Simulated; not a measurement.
# VS (P6_3/mmc): equation of state, part 2 of 2

Earlier steps stand in the parts before.

## Step 8: Single point, PBE, collinear spin, ferromagnetic start, 14.81 Å³/atom (volume scaled by 1.06)

The input, input.yaml:

```yaml
crystal:
  lattice:
    - [3.4055068269, 0.0, 0.0]
    - [-1.7027534134, 2.9492554248, 0.0]
    - [0.0, 0.0, 5.8984601777]
  atoms:
    - { symbol: V, position: [0.0, 0.0, 0.5], spin: 2.0 }
    - { symbol: V, position: [0.0, 0.0, 0.0], spin: 2.0 }
    - { symbol: S, position: [0.6666666667, 0.3333333333, 0.75] }
    - { symbol: S, position: [0.3333333333, 0.6666666667, 0.25] }
hamiltonian:
  xc: pbe
  pseudopotentials: { kind: paw }
magnetization:
  spin_polarized: true
kpoints:
  mp_grid: { grid: [9, 9, 5] }
scf:
  occupations: { method: fermi_dirac, width: 0.05 }
output:
  forces: true
  stress: true
  eigenvalues: true
  write_density: true
  write_potential: true
  elf: true
  volumetric_format: npy
```

Potentials or basis: built-in PAW.

Command:

```
$ dft run input.yaml --threads 2 --pin off --max-ram 5120MiB --backend cpu --events-out ev --progress --plain --runs-dir out
```

What it wrote:

```text
Warning: RAYON_NUM_THREADS=2 ignored (pool sized by the plan → 2); use --threads N
Engine: dft, x86_64-unknown-linux-gnu
Pseudopotentials: kind: paw
Pseudopotential: V, paw, valence charge 13, recommended cutoff 420 eV (normal), V.paw
Pseudopotential: S, paw, valence charge 6, recommended cutoff 420 eV (normal), S.paw
Functional definition: PBE
  parameter kappa = 0.804
  parameter beta = 0.06672455060314922
  exchange = pbe_x(kappa = kappa, mu = beta*pi^2/3)
  correlation = pbe_c(beta = beta)
Crystal: 4 atoms, lattice volume = 59.242 Å³
Basis set: ecut = 420 eV, 1159 PW (Γ), exchange–correlation on 48×48×80 points (8 copies of the dense FFT grid, shifted against one another)
Bands: 26, of which v1, the nominal top of the filled ones, is band 19 counted from 1 (18 counted from 0)
Symmetry: 24 space group operations
Space group: P63/mmc (ITA 194), of the structure as read, at distance tolerance 3.9e-5 Å
Magnetic group: BNS 194.263 (UNI 1493), of the structure as read, at distance tolerance 3.9e-5 Å
k-points: 36 of 405
Non-local potential: V, projectors of the file, l = 0: 3, l = 1: 2, l = 2: 3, l = 3: 1
Non-local potential: S, projectors of the file, l = 0: 2, l = 1: 2, l = 2: 2
PAW form: soft (Blöchl's): semilocal exchange-correlation on the pseudo side does not see the compensation charge
PAW one-centre angular grid: V, 590 points (default); XC on 64 Gauss nodes
[... 49 lines left out ...]
E sigma→0 (E₀):  -7632.096799 eV
Entropy (-TS):   -0.040128 eV (-10.032 meV/atom)
Fermi energy:    13.491707 eV
--- Per-component energies (eV) ---
  E_band       = -334.554086
  E_kinetic    = 888.330818
  E_local      = -2471.080652  (includes V_loc(G=0)·N_el)
  E_nonlocal   = -32.355204
  E_hartree    = 1097.706265
  E_xc         = -455.269370
  E_vxc        = -506.117915  (∫ρ·V_xc dr)
  E_paw        = -3428.230185  (= ΣΔE_a)
  E_vpaw       = -408.744196  (= ΣTr[D̂ρ^β])
  E_aug_tail   = 0.000543  (compensation charges beyond the density's cutoff)
  E_ewald      = -3231.178951
  E_smearing   = -0.040128  (= −TS)
  E_closure    = -0.000000  (closes the sum)
  Σ components = -7632.116863   (vs F -7632.116863, Δ=0.00e0)
--- Forces (eV/Å), atoms counted from 1 ---
  atom   1  V     -0.00000000     0.00000000     0.00000000
  atom   2  V      0.00000000    -0.00000000     0.00000000
  atom   3  S     -0.00000000    -0.00000000     0.00000000
  atom   4  S      0.00000000     0.00000000    -0.00000000
  max |Σ_I F_I| component: 4.63e-18 eV/Å
--- Stress (GPa, compression-positive) ---
      -14.885173       0.000000      -0.000000
        0.000000     -14.885173      -0.000000
       -0.000000      -0.000000      -3.141094
  P = ⅓ Tr σ = -10.9705 GPa (-109.705 kbar)
--- Band table (eV; the first three rows and the last of 72) ---
  k-point 0 ↑: bands = ["-51.1838", "-51.1636", "-25.1782", "-25.0231", "-25.0231", "-25.0010", "-25.0010", "-24.9651", "-2.3820", "-0.7890", "5.5771", "8.8557", "8.8557", "10.8875", "11.1640", "11.4140", "11.4140", "12.5139", "12.5139", "12.5514", "12.5514", "14.1048", "14.1048", "15.2224", "16.8122", "16.8122"]
  k-point 1 ↑: bands = ["-51.1818", "-51.1655", "-25.1581", "-25.0210", "-25.0210", "-25.0031", "-25.0031", "-24.9857", "-2.2633", "-0.9928", "5.9800", "8.9883", "8.9883", "9.8289", "10.8091", "10.8091", "11.9047", "12.6163", "12.6163", "13.1409", "13.1409", "14.0765", "14.0765", "14.6586", "16.5226", "16.5226"]
  k-point 2 ↑: bands = ["-51.1768", "-51.1706", "-25.1053", "-25.0394", "-25.0155", "-25.0155", "-25.0087", "-25.0087", "-1.9292", "-1.4541", "7.0229", "8.4032", "9.3794", "9.3794", "10.0064", "10.0064", "12.7233", "12.8978", "12.8978", "13.2487", "13.2487", "13.6699", "14.7224", "14.7224", "15.7447", "15.7447"]
  k-point 35 ↓: bands = ["-51.1699", "-51.1639", "-25.0883", "-25.0671", "-25.0671", "-25.0581", "-25.0581", "-25.0260", "-0.4603", "-0.4603", "6.9418", "6.9418", "7.2228", "7.8408", "8.4832", "8.4832", "12.8599", "12.8599", "13.5275", "13.9478", "14.2193", "14.2193", "14.6036", "14.6036", "16.5928", "16.5928"]
```

rho_z.tsv:

```text
# z_ang	rho[e/angstrom^3]	rho_spin[e/angstrom^3]
# format = dft-planar-average/11
# lattice	3.405506827	-0.000000000	0.000000000
# lattice	-1.702753413	2.949255425	0.000000000
# lattice	0.000000000	0.000000000	5.898460178
# sites	4
# site	23	0.000000000	0.000000000	2.949230089
# site	23	0.000000000	0.000000000	0.000000000
# site	16	1.702753413	0.983085142	4.423845133
# site	16	0.000000000	1.966170283	1.474615044
0.000000	1.352557e0	-1.274983e-6
0.147462	1.250755e0	-1.184046e-6
0.294923	9.960587e-1	-9.433789e-7
0.442385	7.084503e-1	-6.447333e-7
0.589846	4.995518e-1	-3.931493e-7
0.737308	4.080536e-1	-2.366976e-7
[... 32 lines left out ...]
5.603537	9.960587e-1	-9.433789e-7
5.750999	1.250755e0	-1.184046e-6
```

v_z.tsv:

```text
# z_ang	v_es[eV]	v_tot_up[eV]	v_tot_dn[eV]
# format = dft-planar-average/11
# xc	pbe
# density_cutoff_ev	1680
# datasets	V=:simpson_from_first_knot:soft	S=:simpson_from_first_knot:soft
# lattice	3.405506827	-0.000000000	0.000000000
# lattice	-1.702753413	2.949255425	0.000000000
# lattice	0.000000000	0.000000000	5.898460178
# sites	4
# site	23	0.000000000	0.000000000	2.949230089
# site	23	0.000000000	0.000000000	0.000000000
# site	16	1.702753413	0.983085142	4.423845133
# site	16	0.000000000	1.966170283	1.474615044
0.000000	4.984350e0	-7.075503e0	-7.075508e0
0.147462	5.080349e0	-6.917541e0	-6.917546e0
0.294923	5.406513e0	-6.409783e0	-6.409788e0
0.442385	6.026499e0	-5.546017e0	-5.546023e0
0.589846	6.851900e0	-4.471109e0	-4.471115e0
0.737308	7.395716e0	-3.767746e0	-3.767751e0
[... 32 lines left out ...]
5.603537	5.406513e0	-6.409783e0	-6.409788e0
5.750999	5.080349e0	-6.917541e0	-6.917546e0
```

Run time: 22 s. Hardware: 2 threads of Intel Xeon at 2.70GHz, shared host; peak memory 0.61 GiB.

What came out:

```
Free energy            : -7632.1169 eV
Pressure               : -11.0 GPa
Band gap on the k mesh : none (metal or under the smearing width)
Net moment             : 0.00 μB per cell
Absolute moment        : 0.00 μB per cell
```

Caveat: the starting moments weren't kept.

## Step 9: Equation of state, PBE, collinear spin, ferromagnetic start

Potentials or basis: built-in PAW.

This step only gathers the single runs of the series.

What came out:

| Property | Result |
| --- | --- |
| Equilibrium volume | 13.63 Å³/atom |
| Bulk modulus at fixed shape and positions | 159 GPa |
| Pressure derivative of the bulk modulus | 4.6 |

Energy against volume, from the lowest point:
| volume (Å³/atom) | energy (meV/atom) |
| --- | --- |
| 13.134 | 9.36 |
| 13.413 | 1.57 |
| 13.693 | 0.00 |
| 13.972 | 3.99 |
| 14.252 | 12.93 |
| 14.531 | 26.29 |
| 14.811 | 43.60 |

Caveat: the cell was scaled at fixed shape and fractional positions, which overstates the stiffness of a crystal with free parameters, most of all of layers and chains.
